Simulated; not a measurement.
# MgAl2C2: the band gap up the ladder of functionals

One table from this session's results is given with a row withheld; the runs are named, their logs left out.

The runs shown are made with an electronic-structure code. PAW datasets, plane waves. (Simulation; spin polarisation is off.)

## The cell

The cell was relaxed beforehand with r2SCAN.

Space group P-3m1 (No. 164), trigonal; a = 3.373 Å, c = 5.784 Å in the conventional setting, 11.40 Å³ an atom. Mg has 6 C at 2.50 Å and 6 Al at 2.81 Å; Al has 4 C at 2.00–2.19 Å and 3 Mg at 2.81 Å; C has 4 Al at 2.00–2.19 Å and 3 Mg at 2.50 Å.

As a file:

```
Mg Al C
1.0
     3.37274    0.00000    0.00000
    -1.68637    2.92088    0.00000
     0.00000    0.00000    5.78418
Mg Al C
1 2 2
Direct
  0.00000 0.00000 0.00000
  0.66667 0.33333 0.35054
  0.33333 0.66667 0.64946
  0.33333 0.66667 0.27034
  0.66667 0.33333 0.72966
```

The first run:

input.yaml

```yaml
crystal:
  lattice:
    - [3.3727360081, 0.0, 0.0]
    - [-1.686368004, 2.9208750632, 0.0]
    - [0.0, 0.0, 5.7841778092]
  atoms:
    - { symbol: Mg, position: [0.0, 0.0, 0.0] }
    - { symbol: Al, position: [0.6666666667, 0.3333333333, 0.3505364214] }
    - { symbol: Al, position: [0.3333333333, 0.6666666667, 0.6494635786] }
    - { symbol: C, position: [0.3333333333, 0.6666666667, 0.2703444154] }
    - { symbol: C, position: [0.6666666667, 0.3333333333, 0.7296555846] }
kpoints:
  mp_grid: { grid: [12, 12, 4] }
  band_path:
    path:
      - [[0.0, 0.0, 0.0], [0.5, 3.864142777346e-17, -3.733275095777e-33], [0.3333333333333, 0.3333333333333, -7.313548588759e-33], [0.0, 0.0, 0.0], [-2.602286709608e-51, 6.268064268874e-50, 0.5], [0.5, 3.864142777346e-17, 0.5], [0.3333333333333, 0.3333333333333, 0.5], [-2.602286709608e-51, 6.268064268874e-50, 0.5]]
      - [[0.5, 3.864142777346e-17, 0.5], [0.5, 3.864142777346e-17, -3.733275095777e-33]]
      - [[0.3333333333333, 0.3333333333333, 0.5], [0.3333333333333, 0.3333333333333, -7.313548588759e-33]]
    npoints: 10
hamiltonian:
  xc: pbe
scf:
  occupations: { method: fermi_dirac, width: 0.02 }
  n_extra_bands: 5
output:
  forces: true
  stress: true
  eigenvalues: true
```

Run with:

```bash
$ dft run input.yaml --threads 4 --pin off --max-ram 5529MiB --backend cpu --events-out ev --progress --plain --runs-dir out
```

Steps of the session up to this table: PBE band path; Single point with r2SCAN; Single point with HSE06; PBE0 at the same geometry; Single point with LDA; DDH-PBE0; LC-ωPBE at the same geometry.

One of the session's tables, all rows but one given; the rest of the session is left out.

```
   level  gap (eV)
     PBE      1.78
  r2SCAN         ?
   HSE06      2.49
    PBE0      3.17
     LDA      1.72
DDH-PBE0      2.44
 LC-ωPBE      7.25
```

**Question.** Estimate the row for r2SCAN.

**Answer.** gap (eV): 2.12. In the column «gap (eV)» it lies between PBE (1.78) and DDH-PBE0 (2.44).

Meshes: PBE 12×12×4, r2SCAN 12×12×4, HSE06 6×6×4, PBE0 6×6×4, LDA 12×12×4, DDH-PBE0 6×6×4, LC-ωPBE 6×6×4.

What this shows: The gap runs from 1.72 eV (LDA) to 7.25 eV (LC-ωPBE). Against HSE06, PBE is short by 0.71 eV, at 71 % of it, and r2SCAN 85 %. PBE0 lies 0.68 eV above HSE06, which differs from it by screening the long-range exchange.

Limits of these values: Warnings in the runs' records: stress exchange threshold loose, stress scf threshold loose.

Timing: 7 timed runs behind this (inputs of 5 atoms) took 0.87 to 38 s of wall time each (median 13 s), on 4 threads of Intel Xeon Platinum 8488C (Sapphire Rapids). Among them: LDA single point, 0.87 s; PBE band structure, 1 s; r2SCAN single point, 1.9 s; LC-wPBE single point, 13 s; PBE0 single point, 22 s; HSE06 single point, 22 s. Each time covers all that its run computed. The hosts were shared with other jobs. The program was a development build.
